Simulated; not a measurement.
input.yaml

```yaml
crystal:
  lattice:
    - [1.8074262965, 1.0435180588, 5.9242787525]
    - [-1.8074262965, 1.0435180588, 5.9242787525]
    - [0.0, -2.0870361176, 5.9242787525]
  atoms:
    - { symbol: Li, position: [0.0, 0.0, 0.0] }
    - { symbol: Sc, position: [0.5, 0.5, 0.5] }
    - { symbol: S, position: [0.75277692, 0.75277692, 0.75277692] }
    - { symbol: S, position: [0.24722308, 0.24722308, 0.24722308] }
basis:
  ecutwfc: 420
kpoints:
  mp_grid: { grid: [9, 9, 9] }
hamiltonian:
  xc: pbesol
scf:
  occupations: { method: gaussian, width: 0.02 }
output:
  forces: true
  stress: true
  eigenvalues: true
  populations: true
  write_density: true
  write_potential: true
  elf: true
  volumetric_format: npy
```

Run as
```bash
dft run input.yaml --threads 1 --pin off --max-ram 1331MiB --backend cpu --events-out ev --progress --plain --runs-dir out
```

Computed with DFT PBEsol, scalar-relativistic, plane waves, PAW.

Abridged output (iterations and final results):

```
SCF iter   1: F=—  HF=-4091.473911 eV  |F-HF|=—  |Δ(HF+E_count)|=         —  Δρ=4.90e-3  dr2=2.70e-2  ethr=1.77e-3  ⟨swp⟩=5.6  Hψ=6814  notcnv=0
SCF iter   2: F=—  HF=-4091.466698 eV  |F-HF|=—  |Δ(HF+E_count)|=   7.21e-3  Δρ=1.46e-3  dr2=1.61e-3  ethr=1.04e-4  ⟨swp⟩=2.4  Hψ=2994  notcnv=0
SCF iter   3: F=—  HF=-4091.466504 eV  |F-HF|=—  |Δ(HF+E_count)|=   1.95e-4  Δρ=4.66e-4  dr2=1.82e-4  ethr=6.20e-6  ⟨swp⟩=2.2  Hψ=2093  notcnv=0
SCF iter   4: F=—  HF=-4091.466512 eV  |F-HF|=—  |Δ(HF+E_count)|=   8.42e-6  Δρ=1.71e-4  dr2=6.30e-5  ethr=7.01e-7  ⟨swp⟩=2.0  Hψ=1955  notcnv=0
SCF iter   5: F=—  HF=-4091.466499 eV  |F-HF|=—  |Δ(HF+E_count)|=   1.29e-5  Δρ=4.16e-5  dr2=5.45e-7  ethr=2.42e-7  ⟨swp⟩=2.0  Hψ=1955  notcnv=0
SCF iter   6: F=-4091.466499 eV  HF=-4091.466499 eV  |F-HF|=3.07e-10  |Δ(HF+E_count)|=   8.82e-8  Δρ=3.36e-6  dr2=2.74e-9  ethr=3.85e-10  ⟨swp⟩=9.0  Hψ=9917  notcnv=0
SCF 1 converged in 6 iterations: F = -4091.466499 eV  dr2 = 2.74e-9
SCF converged after 6 iterations
Free energy (F): -4091.466499 eV
Harris-Foulkes:  -4091.466499 eV  (|F-HF|=3.07e-10)
Internal energy: -4091.466499 eV  (E = F + TS)
E sigma→0 (E₀):  -4091.466499 eV
Fermi energy:    7.674628 eV
--- Per-component energies (eV) ---
  E_band       = -241.978960
  E_kinetic    = 501.936137
  E_local      = -1313.612077  (includes V_loc(G=0)·N_el)
  E_nonlocal   = 105.215007
  E_hartree    = 461.600700
  E_xc         = -310.197468
  E_vxc        = -322.339314  (∫ρ·V_xc dr)
  E_paw        = -2119.298573  (= ΣΔE_a)
  E_vpaw       = -136.380582  (= ΣTr[D̂ρ^β])
  E_aug_tail   = 0.000022  (compensation charges beyond the density's cutoff)
  E_ewald      = -1417.363170
  E_core_change = 0.252924  (= ΣΔE_core)
  E_smearing   =  0.000000  (= −TS)
--- Forces (eV/Å), atoms counted from 1 ---
  atom   1  Li     0.00000000     0.00000000     0.00000000
  atom   2  Sc     0.00000000     0.00000000     0.00000000
  atom   3  S      0.00000000     0.00000000    -0.25224502
  atom   4  S      0.00000000     0.00000000     0.25224502
--- Stress (GPa, compression-positive) ---
        2.635066       0.000000       0.000000
        0.000000       2.635066       0.000000
        0.000000       0.000000       2.728814
  P = ⅓ Tr σ = 2.6663 GPa (26.663 kbar)
--- Band table (eV; the first three rows and the last of 85) ---
  k-point 0: bands = ["-41.5791", "-37.2932", "-20.3529", "-20.2570", "-20.2570", "-5.7400", "-4.3884", "2.4638", "5.0758", "5.0758", "6.9294", "7.0123", "7.0123", "9.3936", "9.3936", "9.8129", "11.6491"]
  k-point 1: bands = ["-41.5776", "-37.2930", "-20.3488", "-20.2759", "-20.2611", "-5.6207", "-4.3732", "2.6172", "4.7357", "5.0890", "6.3165", "6.7534", "6.9235", "9.4139", "9.6921", "9.9509", "11.1144"]
  k-point 2: bands = ["-41.5737", "-37.2924", "-20.3386", "-20.3227", "-20.2713", "-5.2982", "-4.3331", "3.0325", "4.1522", "5.0007", "5.0871", "6.3222", "6.4742", "9.2464", "10.1934", "10.3311", "11.2341"]
  k-point 84: bands = ["-41.5776", "-37.2930", "-20.3490", "-20.2759", "-20.2611", "-5.3193", "-4.7994", "3.9645", "4.2739", "5.1818", "5.6176", "6.1388", "6.5766", "9.3474", "9.6872", "10.1601", "11.2543"]
--- Löwdin populations: 4 sites ---
  site symbol q [e]
     0     Li      2.3583
     1     Sc     10.2406
     2      S      6.6257
     3      S      6.6257
  spilling = 0.005761 (of n_electrons = 26.000000)
```

The calculation finished and met its thresholds.

Run time: the PBEsol single point behind this (4 atoms in its input) took 15 s of wall time on one thread (processor not recorded). The program was a development build.
